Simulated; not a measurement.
**Settings compared: HfPt**

The command:

```bash
dft run input.yaml --threads 1 --pin off --max-ram 2560MiB --backend cpu --events-out ev --progress --plain --runs-dir out
```

Input:

```yaml
crystal:
  lattice:
    - [3.235909, 0.0, 0.0]
    - [0.0, 3.235909, 0.0]
    - [0.0, 0.0, 3.235909]
  atoms:
    - { symbol: Hf, position: [0.0, 0.0, 0.0] }
    - { symbol: Pt, position: [0.5, 0.5, 0.5] }
  symmetry: { tolerance: 0.0003 }
kpoints:
  mp_grid: { grid: [6, 6, 6], shift: [0, 0, 0] }
magnetization:
  spin_polarized: false
scf:
  occupations: { method: fermi_dirac, width: 0.0708 }
hamiltonian:
  pseudopotentials: { kind: paw }
  xc: pbe
basis:
  ecutwfc: 420
output:
  forces: true
  stress: true
  eigenvalues: true
```

Origin of the cell: a database entry, scaled a little.

Output of this run (shortened):

```
Pseudopotentials: kind: paw
Pseudopotential: Hf, paw, valence charge 26, recommended cutoff 420 eV (normal), Hf.paw
Pseudopotential: Pt, paw, valence charge 18, recommended cutoff 420 eV (normal), Pt.paw
Functional definition: PBE
  exchange = pbe_x(kappa = kappa, mu = beta*pi^2/3)
  correlation = pbe_c(beta = beta)
Crystal: 2 atoms, lattice volume = 33.884 Å³
Basis set: ecut = 420 eV, 691 PW (Γ), exchange–correlation on 48×48×48 points (8 copies of the dense FFT grid, shifted against one another)
Bands: 27, of which v1, the nominal top of the filled ones, is band 22 counted from 1 (21 counted from 0)
Symmetry: 48 space group operations
Space group: Pm-3m (ITA 221), of the structure as read, at distance tolerance 9.7e-4 Å
k-points: 20 of 216
[… 4 lines left out …]
Initial density: superposition of atomic densities (neutral atoms: chi_scale 0, normalization atom), corrected by the library's trained network
Functional: x = pbe(κ = 0.804, μ = 0.219515), c = pbe(β = 0.066725)
SCF iter   1: F=—  HF=-28246.074152 eV  Δρ=4.22e-3  dr2=7.72e-3
SCF iter   2: F=—  HF=-28246.073774 eV  Δρ=1.70e-3  dr2=5.33e-4
SCF iter   3: F=—  HF=-28246.073837 eV  Δρ=8.74e-4  dr2=1.39e-4
SCF iter   4: F=—  HF=-28246.073874 eV  Δρ=2.35e-4  dr2=1.48e-5
SCF iter   5: F=—  HF=-28246.073837 eV  Δρ=1.14e-4  dr2=2.47e-6
SCF iter   6: F=-28246.073838 eV  HF=-28246.073838 eV  Δρ=1.80e-5  dr2=6.22e-8
SCF 1 converged in 6 iterations: F = -28246.073838 eV  dr2 = 6.22e-8
SCF converged after 6 iterations
Free energy (F): -28246.073838 eV
Harris-Foulkes:  -28246.073838 eV  (|F-HF|=4.84e-8)
Internal energy: -28246.031180 eV  (E = F + TS)
E sigma→0 (E₀):  -28246.052509 eV
Entropy (-TS):   -0.042659 eV (-21.329 meV/atom)
Fermi energy:    24.405955 eV
--- Per-component energies (eV) ---
  E_band       = 13.281759
  E_kinetic    = 1068.169542
  E_local      = -6108.793806  (includes V_loc(G=0)·N_el)
  E_nonlocal   = -1045.029454
  E_hartree    = 2770.832408
  E_xc         = -565.325708
  E_vxc        = -573.626016  (∫ρ·V_xc dr)
  E_paw        = -16382.868539  (= ΣΔE_a)
  E_vpaw       = 1130.900978  (= ΣTr[D̂ρ^β])
  E_aug_tail   = 0.000200  (compensation charges beyond the density's cutoff)
  E_ewald      = -7983.015822
  E_smearing   = -0.042659  (= −TS)
  Σ components = -28246.073838   (vs F -28246.073838, Δ=0.00e0)
--- Forces (eV/Å), atoms counted from 1 ---
  atom   1  Hf    -0.000000     0.000000     0.000000
  atom   2  Pt     0.000000    -0.000000    -0.000000
  max |Σ_I F_I| component: 0.0 eV/Å
--- Stress (GPa, compression-positive) ---
       19.066280      -0.000000       0.000000
       -0.000000      19.066280       0.000000
        0.000000       0.000000      19.066280
  P = ⅓ Tr σ = 19.0663 GPa (190.663 kbar)
```

The same input was run again with these changes:

1. `scf.algorithm` default → direct_min; `accuracy` default → low
2. `kpoints.mp_grid.grid` [6, 6, 6] → [5, 5, 5]; `scf.occupations.width` 0.0708 → default; `scf.occupations.method` fermi_dirac → tetrahedron
3. `kpoints.mp_grid.grid` [6, 6, 6] → [3, 3, 3]; `scf.mixing.preconditioner` default → local_kerker
4. `scf.occupations.method` fermi_dirac → cold; `scf.occupations.width` 0.0708 → 0.3; `scf.mixing.preconditioner` default → resta

| run | end | SCF iterations | P (GPa) | max force component (eV/Å) | moment (μB) | ΔE(σ→0) (meV/atom) |
| --- | --- | --- | --- | --- | --- | --- |
| base | converged | 6 | 19.07 | 0.000 | – | 0 |
| 1 | converged | 7 | 19.07 | 0.000 | – | 0.00 |
| 2 | converged | 7 | 21.48 | 0.000 | – | 19.77 |
| 3 | converged | 8 | 17.10 | 0.000 | – | 157.84 |
| 4 | converged | 6 | 19.07 | 0.000 | – | -1.23 |

Energies are compared only where functional, datasets, charge and starting cell are the same.

Not properties of the system: run 2 (too coarse or loose: `kpoints.mp_grid.grid` = [5, 5, 5]), run 3 (too coarse or loose: `kpoints.mp_grid.grid` = [3, 3, 3]).

Caveats of the base run: no moments, though an odd count or open d shells may carry them; no spin-orbit coupling, though heavy elements are present; the k mesh is coarse if the cell is a metal.

Run 2: forces and stress under tetrahedra may miss the slope of the energy.
Run 4: wide smearing.

The base run took 0.57 s on 1 thread of AMD EPYC 9R45 96-Core Processor (Zen 5), on a shared host, peak memory 0.41 GiB, from the program's own first density.
